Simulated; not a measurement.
**CaGeN$_{2}$: short molecular dynamics at 1800 K**

These are results of DFT PBE, scalar-relativistic, plane waves, PAW, not measurements. The runs took a 420 eV cutoff, a shifted (0.5, 0.5, 0.5 steps) 2×2×2 mesh and Fermi–Dirac smearing (0.16 eV). The mesh is coarse. No spin polarisation.

16 atoms, starting at 1.06 times the perfect crystal's volume (space group I-42d, the cell as given, not relaxed at this level); Langevin thermostat at 1800 K (friction 0.005 fs⁻¹), fixed cell; 29 steps of 1 fs. The run is short and not equilibrated.

First frame:

```
Ca Ge N
1.0
     5.53918    0.00000    0.00000
     0.00000    5.53918    0.00000
     0.00000    0.00000    7.29827
Ca Ge N
4 4 8
Cartesian
  0.0000 0.0000 3.6491
  2.7696 2.7696 0.0000
  2.7696 0.0000 1.8246
  0.0000 2.7696 5.4737
  0.0000 2.7696 1.8246
  2.7696 0.0000 5.4737
  0.0000 0.0000 0.0000
  2.7696 2.7696 3.6491
  1.3848 0.9415 6.3860
  4.1544 3.7111 2.7369
  0.9415 4.1544 0.9123
  3.7111 1.3848 4.5614
  1.3848 1.8281 2.7369
  4.1544 4.5977 6.3860
  1.8281 4.1544 4.5614
  4.5977 1.3848 0.9123
```

```yaml
Mean_temperature_over_the_second_half: 850 K
Mean_pressure_over_the_second_half_kinetic_part_included: -2.2 GPa
Mean_potential_energy_above_the_perfect_crystal_as_given_at_volume_ratio_1;_besides_heat_the_difference_comes_from_the_volume_6_%_larger_and_the_crystal's_own_forces_of_up_to_0.34_eV/Å_and_pressure_of_3.4_GPa;_its_own_run_had_another_smearing_without_effect_beside_its_gap: 109 meV/atom
Mean-square_drift_of_Ca_from_first_to_last_step_mean_shift_of_all_atoms_removed: 0.06 Å²
Mean-square_drift_of_Ge_from_first_to_last_step_mean_shift_of_all_atoms_removed: 0.02 Å²
Mean-square_drift_of_N_from_first_to_last_step_mean_shift_of_all_atoms_removed: 0.03 Å²
```

Pair distribution functions g(r), second half of the run, up to half the cell's height:

| r (Å) | Ca-N | Ge-N |
| --- | --- | --- |
| 1.65 | 0.0 | 0.0 |
| 1.75 | 0.0 | 0.2 |
| 1.85 | 0.0 | 8.6 |
| 1.95 | 0.0 | 11.8 |
| 2.05 | 0.0 | 2.0 |
| 2.15 | 0.6 | 1.0 |
| 2.25 | 3.6 | 0.1 |
| 2.35 | 2.7 | 0.0 |
| 2.45 | 4.0 | 0.0 |
| 2.55 | 1.9 | 0.0 |
| 2.65 | 1.6 | 0.0 |

Along the run (potential energy from its first value; pressure with the kinetic part):

| t (fs) | T (K) | ΔE_pot (meV/atom) | P (GPa) |
| --- | --- | --- | --- |
| 0.0 | 1688 | 0.0 | -2.7 |
| 1.0 | 1609 | 1.3 | -2.7 |
| 2.0 | 1578 | 5.3 | -2.7 |
| 3.0 | 1478 | 11.7 | -2.7 |
| 4.0 | 1446 | 20.4 | -2.5 |
| 5.0 | 1402 | 30.8 | -2.3 |
| 6.0 | 1374 | 42.6 | -2.1 |
| 7.0 | 1269 | 55.2 | -1.9 |
| 8.0 | 1156 | 67.7 | -1.7 |
| 9.0 | 1067 | 79.6 | -1.6 |
| 10.0 | 1009 | 90.2 | -1.5 |
| 11.0 | 951 | 98.8 | -1.4 |
| 12.0 | 940 | 105.6 | -1.4 |
| 13.0 | 868 | 111.3 | -1.4 |
| 14.0 | 789 | 115.5 | -1.6 |
| 15.0 | 772 | 117.9 | -1.6 |
| 16.0 | 758 | 118.8 | -1.8 |
| 17.0 | 771 | 118.3 | -1.9 |
| 18.0 | 760 | 116.5 | -2.0 |
| 19.0 | 789 | 113.8 | -2.2 |
| 20.0 | 783 | 110.8 | -2.3 |
| 21.0 | 784 | 107.6 | -2.4 |
| 22.0 | 791 | 104.6 | -2.5 |
| 23.0 | 832 | 101.7 | -2.5 |
| 24.0 | 884 | 98.9 | -2.5 |
| 25.0 | 889 | 96.8 | -2.5 |
| 26.0 | 921 | 95.6 | -2.5 |
| 27.0 | 959 | 95.0 | -2.4 |
| 28.0 | 1014 | 95.3 | -2.2 |
| 29.0 | 1036 | 97.2 | -2.1 |

Cost: 1 run of about 3.8 core-minutes (earlier runs that led there not counted), on Intel Xeon Platinum 8259CL (Skylake/Cascade Lake) (shared hosts).